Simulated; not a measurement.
# InRh: pressure and energy above lowest point against volume scale

Free energy against uniform scaling of the volume at fixed shape and fractions; periodic cell, basis, potentials, k mesh and filling as listed. The results are calculated, by an electronic-structure code.

The cell before it is scaled or strained (space group Pm-3m, No. 221):
```
cell vectors (Å)
   3.1960     0.0000     0.0000
   0.0000     3.1960     0.0000
   0.0000     0.0000     3.1960
atoms (fractions of the cell vectors)
In  0.50000  0.50000  0.50000
Rh  0.00000  0.00000  0.00000
```

Settings of every row: functional PBE; dispersion none; potentials PAW; wave cutoff 420 eV; density cutoff 1680 eV; k mesh 7x7x7; k shift 0x0x0; occupations methfessel paxton; smearing width 0.15 eV; spin none.

Limits: coarse k mesh, up to 40 meV an atom off.

| row | volume scale | V (Å³/atom) | pressure (GPa) | energy above lowest point (meV/atom) |
| --- | --- | --- | --- | --- |
| 1 | 0.88 | 14.364 | 38.18 | 262.1 |
| 2 | 0.92 | 15.017 | 25.02 | 134.3 |
| 3 | 0.96 | 15.67 | 14.62 | 54.4 |
| 4 | 1 | 16.323 | 6.39 | 12.3 |
| 5 | 1.04 | 16.976 | -0.12 | 0 |
| 6 | 1.08 | 17.628 | ? | ? |
| 7 | 1.12 | 18.281 | -9.33 | 41.5 |

Question: what pressure and energy above lowest point should row 6 give?

Worked fit of pressure. Take u = (V_r/V)^(2/3) − 1 with V_r = 15.997 Å³ an atom, which is twice the finite (Eulerian) strain; such expansions in the strain, on which the Birch-Murnaghan equation of state is built, carry the rest volume and the bulk modulus. The shown rows have u = 0.07442, 0.04305, 0.01386, -0.01336, -0.03883, -0.08513. Least squares give pressure = 10.259 + 301.6 × u + 919.3 × u² + 934 × u³ GPa; a parabola predicts inner rows, each left out in turn, worse (root mean square 0.15 against 0.0024 GPa). All shown rows lie on it to the printed digit. The pressure vanishes at u = -0.0383, or V = 16.96 Å³ an atom, and there the bulk modulus at fixed shape and fractions is B = −V dP/dV = (2/3)(1 + u) dP/du = 151 GPa. The withheld row has u = -0.06267, so the fit gives 10.259 + 301.6 × (-0.06267) + 919.3 × (-0.06267)² + 934 × (-0.06267)³ = -5.26 GPa.

The calculation gave -5.27 GPa. The fit lies 0.01 GPa (0.021 % of the column's range) above it, one unit of the last digit.

Worked fit of energy above lowest point. Take u = (V_r/V)^(2/3) − 1 with V_r = 15.997 Å³ an atom, which is twice the finite (Eulerian) strain; such expansions in the strain, on which the Birch-Murnaghan equation of state is built, carry the rest volume and the bulk modulus. The shown rows have u = 0.07442, 0.04305, 0.01386, -0.01336, -0.03883, -0.08513. Least squares give energy above lowest point = 29.12 + 1535 × u + 20646 × u² + 10653 × u³ meV/atom; a parabola predicts inner rows, each left out in turn, worse (root mean square 1.7 against 0.045 meV/atom). All shown rows lie on it to the printed digit. Its lowest point lies at u = -0.0383, or V = 16.96 Å³ an atom, and the curvature there gives the bulk modulus at fixed shape and fractions, B = (4/9)(1 + u)² E″(u)/V = 151 GPa. The withheld row has u = -0.06267, so the fit gives 29.12 + 1535 × (-0.06267) + 20646 × (-0.06267)² + 10653 × (-0.06267)³ = 11.4 meV/atom.

The calculation gave 11.4 meV/atom. The fit meets it to the printed digit.

Cost: 7 timed runs behind this (inputs of 2 atoms) took 0.75 to 1.3 s of wall time each (median 0.98 s), on one thread (processor not recorded). The program was a development build.
